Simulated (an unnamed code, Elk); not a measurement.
## Where the states of LaAg lie

```cif
data_structure
_symmetry_space_group_name_H-M 'P 1'
_symmetry_Int_Tables_number 1
_cell_length_a 3.8080
_cell_length_b 3.8080
_cell_length_c 3.8183
_cell_angle_alpha 90.000
_cell_angle_beta 90.000
_cell_angle_gamma 90.000
_cell_volume 55.37
loop_
_atom_site_label
_atom_site_type_symbol
_atom_site_fract_x
_atom_site_fract_y
_atom_site_fract_z
_atom_site_occupancy
La1 La 0.50000 0.50000 0.50000 1
Ag1 Ag 0.00000 0.00000 0.00000 1
```

The runs use the primitive cell with vectors (3.808, 0.000, 0.000), (0.000, 3.808, 0.000), (0.000, 0.000, 3.818) Å, to which the k mesh refers.

Structure from Materials Project entry mp-1948 (possibly hypothetical), not relaxed further.

No spin–orbit coupling, which matters for the heavy atoms here.

These are results of Elk 11.2.3 with local patches, DFT, PBE, all-electron APW+lo, Dirac cores, scalar-relativistic bands, not measurements.

The runs use a Γ-centred 8×8×8 k mesh, Fermi–Dirac smearing of 0.0544 eV, R·Kmax = 8 on the mean sphere radius, lmax = 10, no spin polarisation; local orbitals for empty d or f shells were added to the species files; the unnamed code's LAPW agrees with Elk's plain run of this crystal in finding no gap (where the two part, Elk's levels and gaps are left out).

States per eV and cell, averaged over 0.4 eV, from -5.5 to 6.6 eV, with energies (bin centres) from the Fermi level; empty bins are left out. The partial columns, the largest 4 alone, are parts inside the muffin-tin spheres by angular momentum, or the part between the spheres (interstitial), summed over atoms of an element.

```json
{"E (eV)": "-5.4", "total": "0.22", "La f": "0.00", "Ag d": "0.18", "interstitial": "0.03", "La d": "0.01"}
{"E (eV)": "-5.0", "total": "8.62", "La f": "0.02", "Ag d": "7.34", "interstitial": "1.00", "La d": "0.13"}
{"E (eV)": "-4.7", "total": "13.91", "La f": "0.03", "Ag d": "12.22", "interstitial": "1.31", "La d": "0.15"}
{"E (eV)": "-4.3", "total": "3.46", "La f": "0.01", "Ag d": "3.06", "interstitial": "0.30", "La d": "0.01"}
{"E (eV)": "-3.9", "total": "0.37", "La f": "0.00", "Ag d": "0.10", "interstitial": "0.15", "La d": "0.00"}
{"E (eV)": "-3.5", "total": "0.41", "La f": "0.00", "Ag d": "0.03", "interstitial": "0.21", "La d": "0.01"}
{"E (eV)": "-3.1", "total": "0.64", "La f": "0.00", "Ag d": "0.04", "interstitial": "0.32", "La d": "0.03"}
{"E (eV)": "-2.7", "total": "1.63", "La f": "0.01", "Ag d": "0.17", "interstitial": "0.74", "La d": "0.16"}
{"E (eV)": "-2.3", "total": "1.62", "La f": "0.02", "Ag d": "0.17", "interstitial": "0.72", "La d": "0.20"}
{"E (eV)": "-2.0", "total": "0.26", "La f": "0.00", "Ag d": "0.02", "interstitial": "0.13", "La d": "0.04"}
{"E (eV)": "-1.6", "total": "0.19", "La f": "0.00", "Ag d": "0.01", "interstitial": "0.11", "La d": "0.03"}
{"E (eV)": "-1.2", "total": "0.58", "La f": "0.01", "Ag d": "0.02", "interstitial": "0.32", "La d": "0.12"}
{"E (eV)": "-0.8", "total": "1.31", "La f": "0.04", "Ag d": "0.06", "interstitial": "0.70", "La d": "0.26"}
{"E (eV)": "-0.4", "total": "2.09", "La f": "0.09", "Ag d": "0.11", "interstitial": "1.07", "La d": "0.45"}
{"E (eV)": "0.0", "total": "2.26", "La f": "0.12", "Ag d": "0.14", "interstitial": "1.06", "La d": "0.67"}
{"E (eV)": "0.4", "total": "2.73", "La f": "0.24", "Ag d": "0.16", "interstitial": "1.19", "La d": "0.90"}
{"E (eV)": "0.7", "total": "2.37", "La f": "0.66", "Ag d": "0.08", "interstitial": "0.85", "La d": "0.58"}
{"E (eV)": "1.1", "total": "7.22", "La f": "4.67", "Ag d": "0.10", "interstitial": "1.34", "La d": "0.84"}
{"E (eV)": "1.5", "total": "17.33", "La f": "14.94", "Ag d": "0.11", "interstitial": "1.43", "La d": "0.58"}
{"E (eV)": "1.9", "total": "11.91", "La f": "10.52", "Ag d": "0.06", "interstitial": "0.75", "La d": "0.42"}
{"E (eV)": "2.3", "total": "3.37", "La f": "1.78", "Ag d": "0.05", "interstitial": "0.63", "La d": "0.74"}
{"E (eV)": "2.7", "total": "2.33", "La f": "0.68", "Ag d": "0.07", "interstitial": "0.61", "La d": "0.82"}
{"E (eV)": "3.1", "total": "1.65", "La f": "0.29", "Ag d": "0.08", "interstitial": "0.49", "La d": "0.68"}
{"E (eV)": "3.4", "total": "2.52", "La f": "0.25", "Ag d": "0.14", "interstitial": "0.75", "La d": "1.24"}
{"E (eV)": "3.8", "total": "2.43", "La f": "0.17", "Ag d": "0.12", "interstitial": "0.73", "La d": "1.27"}
{"E (eV)": "4.2", "total": "1.31", "La f": "0.08", "Ag d": "0.06", "interstitial": "0.40", "La d": "0.66"}
{"E (eV)": "4.6", "total": "0.40", "La f": "0.04", "Ag d": "0.02", "interstitial": "0.14", "La d": "0.14"}
{"E (eV)": "5.0", "total": "0.18", "La f": "0.02", "Ag d": "0.01", "interstitial": "0.06", "La d": "0.06"}
{"E (eV)": "5.4", "total": "0.64", "La f": "0.04", "Ag d": "0.02", "interstitial": "0.22", "La d": "0.23"}
{"E (eV)": "5.8", "total": "2.13", "La f": "0.12", "Ag d": "0.03", "interstitial": "0.65", "La d": "0.99"}
{"E (eV)": "6.1", "total": "1.95", "La f": "0.10", "Ag d": "0.03", "interstitial": "0.59", "La d": "0.89"}
{"E (eV)": "6.5", "total": "0.86", "La f": "0.04", "Ag d": "0.02", "interstitial": "0.28", "La d": "0.33"}
```

Question: Which of the resolved shells contributes most within 0.3 eV of the Fermi level?

Answer: La d, with 31 % of all states there; Ag p follows with 7 %.

Question: Where is the centre of the filled Ag d states between -15 eV and the top of the filled states?

Answer: -4.64 eV from the Fermi level.

Wall-clock times with 2 atoms in the input: unnamed code, 39 s on one thread (processor not recorded). The unnamed code was a development build.
